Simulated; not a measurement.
# HfS2 (P-3m1): band structure with r2SCAN-EpsX

Aim: the band structure of HfS2 with r2SCAN-EpsX.

Everything below comes from runs of the program. Logs are shortened: lines on timing, memory, paths and dates and some standing lists are left out, and cuts for length are marked.

**Experimental background.**

From “Stress-Tuned Optical Transitions in Layered 1T-MX2 (M= Hf, Zr, Sn; X= S, Se) Crystals”, 2022, arxiv:2210.12074, for a bulk crystal of HfS2: band gap 1.96 eV (indirect).

The results are compared with them further down.

## Step 1: Starting point

It takes space group P-3m1 (No. 164, trigonal). The conventional cell has a = 3.640 Å, b = 3.640 Å, c = 6.056 Å, α = 90.00°, β = 90.00°, γ = 120.00°. Hf (site symmetry -3m) has 6 S at 2.54 Å as nearest neighbours. S (site symmetry 3m) is surrounded by 3 Hf at 2.54 Å.

The cell is a database's computed one.

## Step 2: Band structure, r2SCAN-EpsX

Contents of input.yaml:

```yaml
crystal:
  lattice:
    - [3.63966418, 0.0, 0.0]
    - [-1.81983209, 3.1520416411, 0.0]
    - [0.0, 0.0, 6.05556247]
  atoms:
    - { symbol: Hf, position: [0.0, 0.0, 0.0] }
    - { symbol: S, position: [0.3333333333, 0.6666666667, 0.23604795] }
    - { symbol: S, position: [0.6666666667, 0.3333333333, 0.76395205] }
hamiltonian:
  xc:
    exchange: r2scan
    correlation: r2scan
    exx: { coeff: inverse_dielectric }
  pseudopotentials: { kind: paw }
kpoints:
  mp_grid: { grid: [5, 5, 3] }
  band_path:
    path:
      - [[0.0, 0.0, 0.0], [0.5, 0.0, 0.0], [0.3333333333, 0.3333333333, 0.0], [0.0, 0.0, 0.0], [0.0, 0.0, 0.5], [0.5, 0.0, 0.5], [0.3333333333, 0.3333333333, 0.5], [0.0, 0.0, 0.5]]
      - [[0.5, 0.0, 0.5], [0.5, 0.0, 0.0]]
      - [[0.3333333333, 0.3333333333, 0.0], [0.3333333333, 0.3333333333, 0.5]]
    npoints: 4
scf:
  occupations: { method: fermi_dirac, width: 0.05 }
  n_extra_bands: 7
output:
  forces: true
  stress: true
  eigenvalues: true
  fatbands: false
  write_density: true
  write_potential: true
  elf: true
  volumetric_format: npy
```

Potentials or basis: built-in PAW.

Command:

```
> dft run input.yaml --threads 2 --pin off --max-ram 5632MiB --backend cpu --events-out ev --progress --plain --runs-dir out
```

The program printed:

```text
Warning: output.stress: scf.convergence.dr2_threshold = 1e-7 eV (the SCF's general default) is looser than the 3e-10 eV advised for a printed stress (1e-10 eV for each atom of the cell: 3). What an SCF threshold leaves in a stress goes as its square root, and in the free energy as the threshold itself, and one threshold admits the most on a small cell: of the crystals measured, under no hybrid functional and no lock of the moments, on runs that ended without the residual-converged pass, on stresses that held no estimate of that error, the worst erred by over 100 MPa in a component at 1e-7 eV an atom and by under 5 at 1e-10. Set scf.convergence.dr2_threshold to 3e-10 eV or tighter. The threshold is an SCF's pass mark: one that does not reach it within its budget of iterations ends unconverged, or closes short of it on a stop that the run arms, and scf.convergence.dr2_threshold's page says what that costs each kind of run
Warning: output.stress: scf.exx.energy_threshold = 1e-6 eV is looser than the 3e-8 eV advised for a stress under a hybrid functional (1e-8 eV for each atom of the cell: 3). Every SCF of the exchange loop can meet its threshold on dr2 while the loop round them stops early: no threshold on dr2 bounds what that leaves in the stress. Set scf.exx.energy_threshold to 3e-8 eV or tighter. The threshold is the loop's pass mark: a loop that does not reach it within its budget of cycles ends unconverged, and scf.exx.energy_threshold's page has the law
Warning: RAYON_NUM_THREADS=2 ignored (pool sized by the plan → 2); use --threads N
scf.n_extra_bands = 7 over 19 filled bands (N_el = 38.0): the run solves 26 bands
the fraction of exact exchange is that of a crystal of Hf1S2
Engine: dft, aarch64-unknown-linux-gnu
Pseudopotentials: kind: paw
Pseudopotential: Hf, paw, valence charge 26, recommended cutoff 500 eV (meta_gga), Hf.paw
Pseudopotential: S, paw, valence charge 6, recommended cutoff 500 eV (meta_gga), S.paw
Functional definition: unnamed
  parameter a_1 = 0.25
  exchange = (1 - a_1)*r2scan_x + a_1*exact_x
  correlation = r2scan_c
  a weight of exact exchange comes from the crystal, and the text's number only plans the run
Solving k-mesh 6×6×4 for the fraction of exact exchange
ε∞ on k-mesh 6×6×4 of a primitive cell, without crystal.supercell, crystal.defects and total_charge: xx 8.4914, yy 8.4914, zz 4.3076; 3/Tr ε∞, of that cell with its empty space = 0.14090847909477477; solved inside the basis of its states, on 10×10×6 points, each entry to 0.0359, at a least direct gap of 2.263 eV
Crystal: 3 atoms, lattice volume = 69.472 Å³
Basis set: ecut = 500 eV, 1763 PW (Γ), exchange–correlation on 108×108×180 points (64 copies of the dense FFT grid, shifted against one another)
Bands: 26, of which v1, the nominal top of the filled ones, is band 19 counted from 1 (18 counted from 0)
Symmetry: 12 space group operations
Space group: P-3m1 (ITA 164), of the structure as read, at distance tolerance 4.1e-5 Å
k-points: 12 of 75
Non-local potential: Hf, projectors of the file, l = 0: 3, l = 1: 2, l = 2: 2, l = 3: 3
Non-local potential: S, projectors of the file, l = 0: 2, l = 1: 2, l = 2: 2
PAW form: soft (Blöchl's): semilocal exchange-correlation on the pseudo side does not see the compensation charge
PAW frozen core: Hf, regenerated for the run's functional, and the local potential with it (the file was generated under x = pbe(κ = 0.804, μ = 0.2195149727645171), c = pbe(β = 0.06672455060314922))
PAW frozen core: S, regenerated for the run's functional, and the local potential with it (the file was generated under x = pbe(κ = 0.804, μ = 0.2195149727645171), c = pbe(β = 0.06672455060314922))
PAW one-centre angular grid: Hf, 974 points (default); XC on 160 Gauss nodes
PAW one-centre angular grid: S, 302 points (default); XC on 160 Gauss nodes
Initial density: superposition of atomic densities (neutral atoms: chi_scale 0, normalization atom), corrected by the library's trained network
Initial wavefunctions: pseudopotential atomic-orbital guess
Functional: x = r2scan, c = r2scan; τ floored in thin density (d = 2e-4 eV/Å³), warm-up for x = 0.8590915209052252 r2scan + 0.14090847909477477 exact, c = r2scan; τ floored in thin density (d = 2e-4 eV/Å³)
SCF iter   1: F=—  HF=-17550.067942 eV  |F-HF|=—  |Δ(HF+E_count)|=         —  Δρ=6.65e-3  dr2=2.37e-2  dr2_τ=6.24e-2  ethr=1.77e-3  ⟨swp⟩=9.1  Hψ=1360  notcnv=0
preconditioner: auto → none  [insulator: Δε(μ)=1.628 eV  Ē_g=14.044 eV  σ=0.050 eV  W_gap=1.00  n_scr=22 (ndim 8)  ℏωp=24.4 eV  f_vac=0.109  D(μ)=0.00/eV (n_scr^D=0)]
SCF iter   2: F=—  HF=-17550.084220 eV  |F-HF|=—  |Δ(HF+E_count)|=   1.63e-2  Δρ=3.01e-3  dr2=4.58e-3  dr2_τ=8.75e-4  ethr=6.24e-5  ⟨swp⟩=4.8  Hψ=1037  notcnv=0  defer=1
SCF iter   3: F=—  HF=-17550.083459 eV  |F-HF|=—  |Δ(HF+E_count)|=   7.61e-4  Δρ=1.72e-3  dr2=1.12e-3  dr2_τ=9.64e-5  ethr=1.20e-5  ⟨swp⟩=3.0  Hψ=742  notcnv=0
SCF iter   4: F=-17550.083657 eV  HF=-17550.083732 eV  |F-HF|=7.49e-5  |Δ(HF+E_count)|=   2.74e-4  Δρ=3.99e-4  dr2=1.56e-4  dr2_τ=1.11e-5  ethr=2.94e-6  ⟨swp⟩=2.8  Hψ=564  notcnv=0
SCF 1 stopped early in 4 iterations: F = -17550.083657 eV  dr2 = 1.56e-4
Initial density: handed on by an earlier stage of this run
Initial wavefunctions: those handed on with the density
Functional: x = 0.8590915209052252 r2scan + 0.14090847909477477 exact, c = r2scan; τ floored in thin density (d = 2e-4 eV/Å³)
Frozen-core exchange: fock
SCF iter   1: F=—  HF=-17547.429118 eV  |F-HF|=—  |Δ(HF+E_count)|=         —  Δρ=3.16e-3  dr2=1.59e-2  dr2_τ=3.02e-3  ethr=4.10e-6  ⟨swp⟩=6.7  Hψ=1422  notcnv=0
preconditioner: auto → none  [insulator: Δε(μ)=2.489 eV  Ē_g=15.903 eV  σ=0.050 eV  W_gap=1.00  n_scr=22 (ndim 8)  ℏωp=24.4 eV  f_vac=0.109  D(μ)=0.00/eV (n_scr^D=0)]
SCF iter   2: F=—  HF=-17547.416010 eV  |F-HF|=—  |Δ(HF+E_count)|=   1.31e-2  Δρ=1.82e-3  dr2=5.10e-3  dr2_τ=3.01e-4  ethr=4.10e-6  ⟨swp⟩=4.0  Hψ=1040  notcnv=0
SCF iter   3: F=—  HF=-17547.415463 eV  |F-HF|=—  |Δ(HF+E_count)|=   5.47e-4  Δρ=1.25e-3  dr2=1.93e-3  dr2_τ=1.23e-4  ethr=4.10e-6  ⟨swp⟩=3.3  Hψ=781  notcnv=0
iter 4 solved again at ethr=3.38e-7 eV; its pass at ethr=4.10e-6 eV (dr2=1.29e-4 eV) is discarded
SCF iter   4: F=—  HF=-17547.417614 eV  |F-HF|=—  |Δ(HF+E_count)|=   2.15e-3  Δρ=3.23e-4  dr2=1.49e-4  dr2_τ=2.13e-5  ethr=3.38e-7  ⟨swp⟩=2.3  Hψ=1247  notcnv=0
SCF iter   5: F=—  HF=-17547.417568 eV  |F-HF|=—  |Δ(HF+E_count)|=   4.57e-5  Δρ=7.51e-5  dr2=8.33e-6  dr2_τ=1.00e-7  ethr=3.38e-7  ⟨swp⟩=3.0  Hψ=675  notcnv=0
SCF iter   6: F=—  HF=-17547.417623 eV  |F-HF|=—  |Δ(HF+E_count)|=   5.50e-5  Δρ=8.46e-5  dr2=1.60e-5  dr2_τ=4.95e-7  ethr=8.90e-9  ⟨swp⟩=4.2  Hψ=1023  notcnv=0
SCF iter   7: F=-17547.417619 eV  HF=-17547.417619 eV  |F-HF|=3.02e-7  |Δ(HF+E_count)|=   3.98e-6  Δρ=1.63e-5  dr2=3.37e-7  dr2_τ=2.92e-8  ethr=8.90e-9  ⟨swp⟩=4.0  Hψ=649  notcnv=0
SCF 2 stopped early in 7 iterations: F = -17547.417619 eV  dr2 = 3.37e-7
  Residual-converged pass: ⟨swp⟩=3.7  Hψ=883  notcnv=0  max |occ|·‖R‖ = 6.5e-6 eV (tolerance 6.7e-6 eV)  dr2=3.26e-7  dr2_τ=2.91e-8  dr2_onsite=1.59e-7  max |Δocc| = 4.4e-16
hybrid outer 1: dexx = +2.599e-3 eV, tail = 6.11e-5 eV
Frozen-core exchange: fock
SCF iter   1: F=—  HF=-17547.417645 eV  |F-HF|=—  |Δ(HF+E_count)|=         —  Δρ=4.26e-5  dr2=1.78e-6  dr2_τ=2.85e-7  ethr=8.03e-7  ⟨swp⟩=3.7  Hψ=660  notcnv=0
preconditioner: auto → none  [insulator: Δε(μ)=2.438 eV  Ē_g=15.785 eV  σ=0.050 eV  W_gap=1.00  n_scr=22 (ndim 8)  ℏωp=24.4 eV  f_vac=0.108  D(μ)=0.00/eV (n_scr^D=0)]
SCF iter   2: F=—  HF=-17547.417645 eV  |F-HF|=—  |Δ(HF+E_count)|=   1.80e-7  Δρ=1.77e-5  dr2=6.06e-8  dr2_τ=1.13e-8  ethr=3.67e-9  ⟨swp⟩=3.5  Hψ=676  notcnv=0
SCF iter   3: F=—  HF=-17547.417645 eV  |F-HF|=—  |Δ(HF+E_count)|=   8.02e-8  Δρ=1.83e-6  dr2=4.22e-9  dr2_τ=7.70e-10  ethr=1.42e-10  ⟨swp⟩=4.2  Hψ=946  notcnv=0  defer=1
SCF iter   4: F=-17547.417645 eV  HF=-17547.417645 eV  |F-HF|=1.27e-10  |Δ(HF+E_count)|=   4.84e-9  Δρ=4.83e-7  dr2=3.20e-10  dr2_τ=1.10e-11  ethr=8.06e-12  ⟨swp⟩=4.0  Hψ=899  notcnv=0
SCF 3 converged in 4 iterations: F = -17547.417645 eV  dr2 = 3.20e-10
  Residual-converged pass: ⟨swp⟩=2.9  Hψ=646  notcnv=0  max |occ|·‖R‖ = 5.3e-7 eV (tolerance 5.4e-7 eV)  dr2=3.20e-10  dr2_τ=1.08e-11  dr2_onsite=5.15e-12  max |Δocc| = 6.4e-20
hybrid outer 2: dexx = +9.541e-8 eV, tail = 1.54e-8 eV, Δε = 2.37e-3 eV (about 1.12e-4 eV left of the loop's levels), ΔF = 4.02e-3 eV/Å (tail 9.15e-4)
NSCF: frozen V_eff on 39 k-points
hybrid SCF converged: 2 outer / 11 inner (+4 warm-up), last move |dexx| = 9.54e-8 eV, tail = 1.54e-8 eV
Stability not checked: this state was not tested for a lower state beside it, because the functional holds exact exchange (a hybrid, or Hartree-Fock), whose exchange loop this test does not read (fock_operator; see scf.lower_state_search)
Free energy (F): -17547.417645 eV
Frozen-core exchange: fock
Harris-Foulkes:  -17547.417645 eV  (|F-HF|=1.27e-10)
Internal energy: -17547.417645 eV  (E = F + TS)
E sigma→0 (E₀):  -17547.417645 eV
Fermi energy:    8.891845 eV
--- Per-component energies (eV) ---
  E_band       = -311.043375
  E_kinetic    = 631.669908
  E_local      = -8458.269113  (includes V_loc(G=0)·N_el)
  E_nonlocal   = -1199.094767
  E_hartree    = 3900.726376
  E_xc         = -406.355649
  E_vxc        = -416.565503  (∫ρ·V_xc dr)
  E_exx        = -86.574341  (= α·E_x^exact, valence–valence)
  E_paw        = -8133.904111  (= ΣΔE_a)
  E_vpaw       = 1484.377383  (= ΣTr[D̂ρ^β])
  E_aug_tail   = 0.000001  (compensation charges beyond the density's cutoff)
  E_vtau       = 18.535177  (kinetic-family band-sum trace: ∫τ·v_τ [+ j·A + Jᵃ·Aᵃ] dr)
  E_ewald      = -3796.304433
  E_core_change = 0.688485  (= ΣΔE_core)
  E_smearing   = -0.000000  (= −TS)
  E_closure    = -0.000000  (closes the sum)
  Σ components = -17547.417645   (vs F -17547.417645, Δ=0.00e0)
--- Forces (eV/Å), atoms counted from 1 ---
  atom   1  Hf     0.00000000     0.00000000     0.00000000
  atom   2  S     -0.00000000    -0.00000000     0.01482647
  atom   3  S      0.00000000     0.00000000    -0.01482647
  max |Σ_I F_I| component: 2.10e-30 eV/Å
--- Stress (GPa, compression-positive) ---
        0.812110      -0.000000       0.000000
        0.000000       0.812110       0.000000
        0.000000       0.000000       0.387660
  P = ⅓ Tr σ = 0.6706 GPa (6.706 kbar)
--- Band table (eV; the first three rows and the last of 12) ---
  k-point 0: bands = ["-57.5690", "-24.9036", "-24.7741", "-24.7741", "-6.5223", "-6.3292", "-6.2440", "-6.2329", "-6.2329", "-6.2224", "-6.2224", "-6.2066", "-4.6235", "2.8070", "4.6790", "4.6790", "7.6705", "7.6876", "7.6876", "10.9384", "10.9384", "11.7296", "14.5942", "14.5942", "14.8151", "15.0181"]
  k-point 1: bands = ["-57.5690", "-24.9036", "-24.7741", "-24.7741", "-6.4037", "-6.3314", "-6.2440", "-6.2329", "-6.2329", "-6.2224", "-6.2224", "-6.2066", "-4.8366", "3.4841", "4.7002", "4.7002", "6.4742", "7.6164", "7.6164", "10.9144", "10.9144", "11.9931", "14.8450", "14.8450", "15.2361", "16.1091"]
  k-point 2: bands = ["-57.5664", "-24.8889", "-24.8512", "-24.7916", "-6.3220", "-6.2993", "-6.2408", "-6.2285", "-6.2264", "-6.2234", "-6.2138", "-5.9645", "-4.7229", "3.3692", "4.2689", "4.8956", "5.5862", "6.8949", "7.5884", "10.7600", "11.9793", "12.3340", "14.1973", "14.5900", "16.4052", "17.0440"]
  k-point 11: bands = ["-57.5610", "-24.9677", "-24.8727", "-24.8571", "-6.2852", "-6.2434", "-6.2348", "-6.2323", "-6.2309", "-6.2255", "-6.2172", "-5.0199", "-4.6713", "2.9928", "3.9334", "4.8052", "5.2324", "5.6471", "6.2225", "11.1507", "12.7699", "12.9226", "14.5845", "15.7490", "16.6797", "17.2497"]
```

It took 8.2 min on 2 threads of Arm Neoverse V1, shared host; peak memory 1.5 GiB.

Results:

| Property | Result |
| --- | --- |
| Free energy | -17547.4176 eV |
| Pressure | 0.7 GPa |
| Largest force | 0.015 eV/Å |
| Band gap on the k mesh | 2.44 eV, indirect (least direct gap 3.17 eV) |
| Band gap along the path | 2.30 eV, indirect (least direct gap 3.21 eV) |
| Share of exact exchange | 0.141 |

Forces on the atoms (eV/Å):
```
Hf   0.000  0.000  0.000
S    0.000  0.000  0.015
S    0.000  0.000 -0.015
```

Levels at the corners of the path, in eV from the valence-band top:
```csv
point,band 15,band 16,band 17,band 18,band 19,band 20,band 21,band 22,band 23,band 24
Γ,-3.06,-3.06,-0.06,-0.05,-0.05,3.20,3.20,3.99,6.86,6.86
M,-3.16,-2.71,-2.57,-1.92,-1.40,2.45,5.43,5.46,7.76,7.83
K,-3.77,-3.77,-2.22,-2.22,-1.83,3.86,5.07,5.07,7.01,7.01
Γ,-3.06,-3.06,-0.06,-0.05,-0.05,3.20,3.20,3.99,6.86,6.86
A,-3.03,-3.03,-1.73,-0.14,-0.14,3.17,3.17,4.31,7.20,7.20
L,-3.66,-2.83,-2.47,-1.21,-1.00,2.30,5.41,5.52,7.14,7.37
H,-3.93,-3.93,-2.25,-1.94,-1.94,4.06,4.77,4.77,7.50,7.50
A,-3.03,-3.03,-1.73,-0.14,-0.14,3.17,3.17,4.31,7.20,7.20
L,-3.66,-2.83,-2.47,-1.21,-1.00,2.30,5.41,5.52,7.14,7.37
M,-3.16,-2.71,-2.57,-1.92,-1.40,2.45,5.43,5.46,7.76,7.83
K,-3.77,-3.77,-2.22,-2.22,-1.83,3.86,5.07,5.07,7.01,7.01
H,-3.93,-3.93,-2.25,-1.94,-1.94,4.06,4.77,4.77,7.50,7.50
```

Caveat: the k mesh misses the band edges, so the gap on the mesh is wider than the one along the path; spin-orbit coupling is left out, which moves the levels of the heavy elements; the PAW data sets come from PBE, with cores solved anew for the run's functional, which leaves a small shift of forces and pressure; the thresholds are loose for stress.

## Step 3: Comparison with measurements

Step 2. A measured gap of HfS2 is 1.96 eV (indirect; quoted in “Stress-Tuned Optical Transitions in Layered 1T-MX2 (M= Hf, Zr, Sn; X= S, Se) Crystals”, 2022, arxiv:2210.12074); the calculated 2.30 eV misses it by +0.34 eV. Spin-orbit coupling on Hf is left out. The value is that of r2SCAN-EpsX, without temperature or zero-point motion. The cell is a database's relaxed one, not the measured one, which moves gaps too.
